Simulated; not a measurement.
Free-standing sheet of TiCl$_{3}$, relaxed with PBE+D3(BJ):

```yaml
crystal:
  lattice:
    - [5.97028, 0.00000, 0.00000]
    - [-2.98514, 5.17042, 0.00000]
    - [0.00000, 0.00000, 31.61211]
  periodic: [true, true, false]
  atoms:
    - { symbol: Cl, position: [0.66667, 0.67691, 0.45539] }
    - { symbol: Cl, position: [0.32309, 0.98976, 0.45539] }
    - { symbol: Cl, position: [0.01024, 0.33333, 0.45539] }
    - { symbol: Ti, position: [0.33333, 0.66667, 0.50000] }
    - { symbol: Ti, position: [0.00000, 0.00000, 0.50000] }
    - { symbol: Cl, position: [0.66667, 0.98976, 0.54461] }
    - { symbol: Cl, position: [0.01024, 0.67691, 0.54461] }
    - { symbol: Cl, position: [0.32309, 0.33333, 0.54461] }
```

Computed with DFT PBE+D3(BJ), scalar-relativistic, plane waves, PAW. Settings: cutoff 420 eV, Γ-centred mesh 6×6×1 on the computed 8-atom cell, Gaussian smearing of 0.10 eV; collinear spin from starting moments 0 0 0 0.83 0.83 0 0 0 μB. No periodic images along c.

```
Band gap on the sampled k points : none (metal)
Work function                    : 5.20 eV
Moment                           : 2.00 μB per cell
```

Q: What does r2SCAN give at the same atoms (6×6×1 mesh, 500 eV)?

A: Band gap on the sampled k points 0.48 eV; least direct gap 0.59 eV; ionisation potential from the Kohn-Sham band edge 5.69 eV; electron affinity from the Kohn-Sham band edge 5.21 eV; moment 2.00 μB per cell.

Q: What does PBE+D3(BJ) with spin-orbit coupling give at the same atoms (6×6×1 mesh, 420 eV)?

A: Band gap on the sampled k points none (metal or semimetal); work function 5.20 eV.

The state reached may not be the lowest one. Gaps are read on the k points sampled, so a band crossing between them can be missed.

Wall times with 8 atoms in the input: PBE+D3(BJ) single point, 75 s on 4 threads of Intel Xeon Platinum 8124M (Skylake/Cascade Lake); PBE+D3(BJ) single point with spin-orbit coupling, 3.8 min on 4 threads of Intel Xeon 6975P-C (Granite Rapids); r2SCAN single point, 11 min on 4 threads of Intel Xeon Platinum 8124M (Skylake/Cascade Lake). Each time covers all that its run computed. The hosts were shared, and the program was a development build.
